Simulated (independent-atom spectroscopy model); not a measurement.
# CaNi₂P₂: electron backscattering and penetration

Material: CaNi₂P₂, density 5.174 g/cm³ (from a DFT-relaxed cell). Simulated by single-scattering Monte Carlo in a thick homogeneous target (6000 tracks per energy, so values carry statistical noise): Dirac partial-wave elastic cross sections of free atoms and continuous slowing down by the Joy-Luo formula, without straggling or secondary electrons. Tracks are followed down to 3 % of the beam energy or 100 eV, whichever is larger.

Beam tilt 0° from the normal.

| beam (keV) | backscatter coefficient | mean exit energy / beam energy | depth holding 99 % of tracks (nm) | median deposition depth (nm) | radius holding 90 % of exits (nm) |
| --- | --- | --- | --- | --- | --- |
| 2 | 0.26 | 0.67 | 43 | 14 | 21 |
| 20 | 0.25 | 0.66 | 1700 | 550 | 970 |
| 25 | 0.26 | 0.66 | 2400 | 810 | 1400 |

Run: 1.6 s of CPU time on 1 thread of Intel(R) Xeon(R) Processor @ 2.60GHz (shared host), peak memory 0.87 GiB.
